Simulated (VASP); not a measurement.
A run of VASP 6.6.1 is set up as follows.

File INCAR:

```
SYSTEM = SbAs
PREC     = Accurate       ! precision mode
ENCUT    = 520            ! plane-wave cutoff, eV
EDIFF    = 1E-6           ! SCF threshold, eV
ISMEAR   = -1             ! smearing method
SIGMA    = 0.1            ! smearing width, eV
LREAL    = .FALSE.        ! projectors in reciprocal space
LASPH    = .TRUE.         ! aspherical terms in the spheres
NELM     = 100            ! most SCF steps
ALGO     = Normal         ! electronic algorithm
ISIF     = 2              ! what is computed and relaxed
LWAVE    = .FALSE.        ! write WAVECAR
LCHARG   = .FALSE.        ! write CHGCAR
GGA      = PS             ! functional
NBANDS   = 12             ! bands
```

File KPOINTS:

```
regular mesh
0
G
  8 8 8
  0 0 0
```

The input POSCAR:

```
SbAs
1.0
    2.0327141200      1.1735880444      3.7165943000
   -2.0327141200      1.1735880444      3.7165943000
    0.0000000000     -2.3471760887      3.7165943000
Sb As
1 1
Direct
    0.2290984100      0.2290984100      0.2290984100
    0.7708995900      0.7708995900      0.7708995900
```

Potentials or basis: VASP PAW PBE potentials, release 64 (Sb, As).

The run is started by

```bash
$ cat potpaw_PBE.64/Sb/POTCAR potpaw_PBE.64/As/POTCAR > POTCAR
$ mpirun -np 1 vasp_std > vasp.out
```

(1) What does it give for the band gap on the k mesh?

(2) Estimate the largest force.

(3) Estimate the pressure.

## Answers

(1) none (metal or under the smearing width).

(2) 0.165 eV/Å.

(3) -1.5 GPa.

Caveat: the PAW data sets were made with another functional, which shifts forces and pressure a little.

Cost: the PBEsol single point behind this (2 atoms in its input) needed 37 s on one MPI rank of AMD EPYC 7R13 (Zen 3). The host was shared, so the time is rough.
